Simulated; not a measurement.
# HfS2: properties of a relaxed candidate, part 2 of 2

This session takes a relaxed cell of HfS2 and sets out to compute bands, density of states and charges, tighten the relaxation, test it by its phonons and get the carriers' masses.

DFT PBE, scalar-relativistic, plane waves, PAW. The steps go on from the part before.

## Step 5: Force constants and dispersion

File input.yaml:

```yaml
crystal:
  lattice:
    - [3.6515070926, -2.8e-09, 0.0]
    - [-1.8257535439, 3.1622979057, 0.0]
    - [0.0, 0.0, 29.96993632]
  atoms:
    - { symbol: Hf, position: [0.0, 0.0, 0.3003009384] }
    - { symbol: S, position: [0.3333333333, 0.6666666667, 0.3485661669] }
    - { symbol: S, position: [0.6666666667, 0.3333333333, 0.2520357099] }
  periodic: [true, true, false]
basis:
  ecutwfc: 420
kpoints:
  mp_grid: { grid: [12, 12, 1] }
hamiltonian:
  xc: pbe
scf:
  occupations: { method: fixed }
output:
  eigenvalues: true
phonons:
  method: dfpt
  eigenvectors: true
  qmesh: [3, 3, 1]
  temperatures: { t_max: 1000, t_step: 100 }
  qpath:
    path:
      - [[0.0, 0.0, 0.0], [0.5, 0.0, 0.0], [0.33333333, 0.33333333, 0.0], [0.0, 0.0, 0.0], [0.0, 0.0, 0.5], [0.5, 0.0, 0.5], [0.33333333, 0.33333333, 0.5], [0.0, 0.0, 0.5]]
      - [[0.5, 0.0, 0.5], [0.5, 0.0, 0.0]]
      - [[0.33333333, 0.33333333, 0.5], [0.33333333, 0.33333333, 0.0]]
    npoints: 8
```

The run is started by

```bash
$ dft run input.yaml --threads 1 --pin off --max-ram 2560MiB --backend cpu --events-out ev --progress --plain --runs-dir out
```

Standard output:

```text
Warning: crystal.symmetry: narrowed to the stabiliser of the run's FFT grids — unitary ops 12 → 6. A phonons.method: dfpt run fills in the rows of the dynamical matrix that it does not solve by its symmetry operations, which is exact only for operations that map its FFT grids onto themselves: filled in by any other, the frequencies could depend on the order in which like atoms are typed, or, by more than the grids' own error, on where the crystal sits among the grids' points. Excluded: 6 operations. The run can therefore solve more perturbations, solve them on more k-points, or both, and cost more. For want of the inversions among the excluded, the run solves 1 more atom at a wavevector off the zone centre, unless another operation that is kept relates them there. What has been solved is averaged at the end over the group as it would stand without this narrowing, so modes that an excluded operation of that group ties stay degenerate at the zone centre, at a listed wavevector and on phonons.qmesh. The frequencies solved at two wavevectors that only an excluded operation relates can part slightly; on phonons.qmesh the dispersion is of the mean of their matrices. The dense grid has 25×25×216 points. For the translation: 6 operations, by (0, 0, 0.60060188) in fractions of the vectors along which the grid is laid, which is no whole number of grid spacings to 0.0001 of a spacing. Where that is a fraction whose denominator has no prime factor over 5 and divides a length that a grid can have (4096 at the most), another basis.ecutrho_ratio of 4 or more, another basis.ecutwfc, or accuracy: high, or medium where the input is at high, can give a grid that fits it (a half needs an even number of points, a quarter a multiple of four); the run can then solve fewer perturbations, or solve them on fewer k-points, but it stands on another grid, and a grid that fits is not thereby better converged. Where it is not, no grid fits. A small offset from such a fraction is changed by typing the atoms to more digits, or about another origin; another origin leaves a centring's translation as it is, and the part of a screw's or a glide's along its axis or plane. phonons.method: fd is no sure way round: it reduces its displacements by the same operations, its group is not narrowed and it draws no notice of that. dft run --dry-run shows the grid and draws this notice; the count of symmetry operations that it prints for the crystal is that of the run's own SCF. More: phonons.method in the input reference, under Limitations
Warning: RAYON_NUM_THREADS=1 ignored (pool sized by the plan → 1); use --threads N
Engine: dft, aarch64-unknown-linux-gnu
Pseudopotentials: kind: paw
Pseudopotential: Hf, paw, valence charge 26, recommended cutoff 420 eV (normal), Hf.paw
Pseudopotential: S, paw, valence charge 6, recommended cutoff 420 eV (normal), S.paw
Functional definition: PBE
  parameter kappa = 0.804
  parameter beta = 0.06672455060314922
  exchange = pbe_x(kappa = kappa, mu = beta*pi^2/3)
  correlation = pbe_c(beta = beta)
Crystal: 3 atoms, lattice volume = 346.067 Å³
Basis set: ecut = 420 eV, 6665 PW (Γ), exchange–correlation on 50×50×432 points (8 copies of the dense FFT grid, shifted against one another)
Bands: 23, of which v1, the nominal top of the filled ones, is band 19 counted from 1 (18 counted from 0)
Symmetry: 12 space group operations
k-points: 19 of 144 (irreducible under 6 space group operations, time reversal used)
Non-local potential: Hf, projectors of the file, l = 0: 3, l = 1: 2, l = 2: 2, l = 3: 3
Non-local potential: S, projectors of the file, l = 0: 2, l = 1: 2, l = 2: 2
PAW form: soft (Blöchl's): semilocal exchange-correlation on the pseudo side does not see the compensation charge
PAW one-centre angular grid: Hf, 590 points (default); XC on 64 Gauss nodes
PAW one-centre angular grid: S, 110 points (default); XC on 64 Gauss nodes
Initial density: superposition of atomic densities (neutral atoms: chi_scale 0, normalization atom), corrected by the library's trained network
Initial wavefunctions: pseudopotential atomic-orbital guess
Functional: x = pbe(κ = 0.804, μ = 0.2195149727645171), c = pbe(β = 0.06672455060314922)
SCF iter   1: F=—  HF=-17530.203427 eV  |F-HF|=—  |Δ(HF+E_count)|=         —  Δρ=7.21e-4  dr2=2.12e-3  ethr=1.77e-3  ⟨swp⟩=7.2  Hψ=2348  notcnv=0  defer=34
preconditioner: auto → Resta (q_TF=auto, 1.888 Å⁻¹)  ε∞=1.9  [insulator: Δε(μ)=1.289 eV  Ē_g=11.678 eV  n_scr=18 (ndim 8)  ℏωp=10.9 eV  f_vac=0.785  ε∞_Penn≈1.9  vacuum switching on, ρ_ref=9.9e-3 e/Å³]
SCF iter   2: F=—  HF=-17530.204885 eV  |F-HF|=—  |Δ(HF+E_count)|=   1.46e-3  Δρ=3.81e-4  dr2=3.80e-4  ethr=5.57e-6  ⟨swp⟩=4.2  Hψ=1551  notcnv=0  defer=37
SCF iter   3: F=—  HF=-17530.205446 eV  |F-HF|=—  |Δ(HF+E_count)|=   5.60e-4  Δρ=1.38e-4  dr2=1.67e-4  ethr=1.00e-6  ⟨swp⟩=3.0  Hψ=903  notcnv=0  defer=37
SCF iter   4: F=—  HF=-17530.205555 eV  |F-HF|=—  |Δ(HF+E_count)|=   1.10e-4  Δρ=4.70e-5  dr2=8.97e-6  ethr=4.38e-7  ⟨swp⟩=2.7  Hψ=646  notcnv=0  defer=38
SCF iter   5: F=—  HF=-17530.205565 eV  |F-HF|=—  |Δ(HF+E_count)|=   9.47e-6  Δρ=1.79e-5  dr2=1.23e-6  ethr=2.36e-8  ⟨swp⟩=3.1  Hψ=1033  notcnv=0  defer=38
SCF iter   6: F=—  HF=-17530.205650 eV  |F-HF|=—  |Δ(HF+E_count)|=   8.57e-5  Δρ=7.34e-6  dr2=1.58e-7  ethr=3.25e-9  ⟨swp⟩=2.9  Hψ=993  notcnv=0  defer=36
SCF iter   7: F=—  HF=-17530.205650 eV  |F-HF|=—  |Δ(HF+E_count)|=   1.90e-7  Δρ=1.43e-6  dr2=5.66e-9  ethr=4.16e-10  ⟨swp⟩=2.9  Hψ=871  notcnv=0  defer=36
SCF iter   8: F=—  HF=-17530.205651 eV  |F-HF|=—  |Δ(HF+E_count)|=   3.05e-8  Δρ=2.25e-7  dr2=2.77e-10  ethr=1.49e-11  ⟨swp⟩=3.5  Hψ=958  notcnv=0  defer=36
SCF iter   9: F=-17530.205651 eV  HF=-17530.205651 eV  |F-HF|=7.28e-12  |Δ(HF+E_count)|=   1.96e-9  Δρ=4.77e-8  dr2=4.94e-12  ethr=1.00e-12  ⟨swp⟩=18.4  Hψ=4592  notcnv=0
SCF 1 converged in 9 iterations: F = -17530.205651 eV  dr2 = 4.94e-12
NSCF: frozen V_eff on 19 k-points
NSCF: frozen V_eff on 43 k-points
DFPT response loops at q = (0, 0, 0) (fractional): preconditioner auto → none (the input reference at scf.mixing.eps_inf says where Resta's filter doesn't serve); β = 0.50; Broyden in place of MSR1
NSCF: frozen V_eff on 156 k-points
DFPT response loops at q = (0, 0.3333333333333333, 0) (fractional): mixed as the last ones told, above
```

It took 13 min on 1 thread of Arm Neoverse V2, shared host.

The run hit its time limit, so its numbers aren't used.

## Step 6: Zone-centre modes

input.yaml, as its differences from that of step 5:

```diff
@@ -23,9 +23 @@
   eigenvectors: true
-  qmesh: [3, 3, 1]
-  temperatures: { t_max: 1000, t_step: 100 }
-  qpath:
-    path:
-      - [[0.0, 0.0, 0.0], [0.5, 0.0, 0.0], [0.33333333, 0.33333333, 0.0], [0.0, 0.0, 0.0], [0.0, 0.0, 0.5], [0.5, 0.0, 0.5], [0.33333333, 0.33333333, 0.5], [0.0, 0.0, 0.5]]
-      - [[0.5, 0.0, 0.5], [0.5, 0.0, 0.0]]
-      - [[0.33333333, 0.33333333, 0.5], [0.33333333, 0.33333333, 0.0]]
-    npoints: 8
```

The run is started by

```bash
$ dft run input.yaml --threads 1 --pin off --max-ram 2560MiB --backend cpu --events-out ev --progress --plain --runs-dir out
```

Standard output, cut to the lines that bear on the results:

```text
Warning: crystal.symmetry: narrowed to the stabiliser of the run's FFT grids — unitary ops 12 → 6. A phonons.method: dfpt run fills in the rows of the dynamical matrix that it does not solve by its symmetry operations, which is exact only for operations that map its FFT grids onto [...]
Warning: RAYON_NUM_THREADS=1 ignored (pool sized by the plan → 1); use --threads N
[...]
[... 4 set-up lines as earlier in the session ...]
[...]
Crystal: 3 atoms, lattice volume = 346.067 Å³
Basis set: ecut = 420 eV, 6665 PW (Γ), exchange–correlation on 50×50×432 points (8 copies of the dense FFT grid, shifted against one another)
Bands: 23, of which v1, the nominal top of the filled ones, is band 19 counted from 1 (18 counted from 0)
[... 1 set-up line as earlier in the session ...]
k-points: 43 of 144 (irreducible under 2 space group operations, time reversal used)
[...]
SCF iter   9: F=-17530.205651 eV  HF=-17530.205651 eV  |F-HF|=6.18e-11  |Δ(HF+E_count)|=   1.68e-9  Δρ=2.89e-8  dr2=2.26e-12  ethr=1.00e-12  ⟨swp⟩=21.5  Hψ=10069  notcnv=0
[...]
DFPT response loops at Γ: preconditioner auto → none (the input reference at scf.mixing.eps_inf says where Resta's filter doesn't serve); β = 0.50; Broyden in place of MSR1
SCF converged after 9 iterations
Free energy (F): -17530.205651 eV
[...]
E sigma→0 (E₀):  -17530.205651 eV
Fermi energy:    -6.405393 eV
[...]
--- Band table (eV; the first three rows and the last of 43) ---
[... band rows left out ...]
[...]
--- Phonons (Γ-DFPT): 6 representative perturbations + reference, on 43 of 144 k-points (Σ response iterations 30) ---
  ASR residual: 4.071e-5 → 0.000e0 eV/Å²; symmetrization residual: 1.031e-5 eV/Å²
  The last average, over the group as it would stand without the narrowing to the FFT grids, took up to 9.386e-6 eV/Å² of the zone centre's force constants
  ASR residual per site (eV/Å²): 2.28e-5 4.07e-5 3.05e-5
  Γ frequencies (cm⁻¹): 0.00 0.00 0.00 142.04 142.04 249.95 249.95 313.13 314.15
  non-analytic LO–TO correction: not included (Born effective charges unavailable; polar crystals: no LO–TO splitting at Γ)
```

Wall time 4.1 min (1 thread of Arm Neoverse V2, shared host); peak memory 1.4 GiB.

Optical levels at the zone centre, without the three acoustic modes (i: imaginary):

```
cm⁻¹   THz  modes
 142  4.26      2
 250  7.49      2
 313  9.39      1
 314  9.42      1
```

Displacements in the lowest optical mode (142 cm⁻¹), eigenvector over the root of the mass, scaled so that the longest move is 1. It is one member of a degenerate level, so its direction within the level is arbitrary.

```
atom     x      y     z
 Hf1  0.00   0.36  0.00
  S2  0.00  -1.00  0.00
  S3  0.00  -1.00  0.00
```

Displacements in the highest mode (314 cm⁻¹), eigenvector over the root of the mass, scaled so that the longest move is 1.

```
atom     x     y      z
 Hf1  0.00  0.00   0.00
  S2  0.00  0.00   1.00
  S3  0.00  0.00  -1.00
```

## Step 7: Band edges anywhere in the zone

File input.yaml:

```yaml
crystal:
  lattice:
    - [3.6517599165, -2.8e-09, 0.0]
    - [-1.8258799558, 3.1625168576, 0.0]
    - [0.0, 0.0, 29.96993632]
  atoms:
    - { symbol: Hf, position: [0.0, 0.0, 0.3003009384] }
    - { symbol: S, position: [0.3333333333, 0.6666666667, 0.3485689345] }
    - { symbol: S, position: [0.6666666667, 0.3333333333, 0.2520329423] }
basis:
  ecutwfc: 420
kpoints:
  mp_grid: { grid: [12, 12, 1] }
  band_path: { path: [VBM, CBM], npoints: 2 }
hamiltonian:
  xc: pbe
scf:
  occupations: { method: gaussian, width: 0.02 }
output:
  forces: false
  stress: false
  eigenvalues: true
checkpoint:
  read: start.run
  write: ck
  compress: false
  write_wavefunctions: false
  write_every: 100000
```

The run is started by

```bash
$ dft run input.yaml --threads 1 --pin off --max-ram 2560MiB --backend cpu --events-out ev --progress --plain --runs-dir out
```

Standard output:

```text
Error: checkpoint.read: <dir> was produced by a different calculation or on another build or machine — 1 mismatch(es) this run refuses; fix the input where a key sets what differs; a run that converges its own density can drop the seed; a resumed run is run again into a new directory:
  1. which lattice vectors repeat differs (saved: a slab whose third vector does not repeat, current: a crystal): the saved density was converged under other Coulomb terms
```

It took 0.09 s on 1 thread of Arm Neoverse V2, shared host; peak memory 0.1 GiB.

start.run is the saved state of the run that this one goes on from.

The input was turned down before any cycle.

## Step 8: Outcome

What follows sums up all 2 parts.

| quantity | value |
| --- | --- |
| gap | 1.31 eV, indirect on the path |
| Bader charges | Hf +2.15, S -1.07 e |
| optical modes at Γ (without the LO field) | 142 to 314 cm⁻¹ |

**Reading.** The gap is 1.31 eV, with the valence top at Γ and the conduction bottom at M on the path. Of the projected weight, the top eV of the valence band is S 3p (93 %), and the lowest eV of the conduction band Hf 5d (77 %). By Bader's charges (2.1 e at most) the bonding is polar. All optical modes at Γ are real, so no distortion that keeps the cell lowers the energy to second order; that says nothing of other wave vectors. These runs have no spin-orbit coupling; with Hf it would split and shift bands.
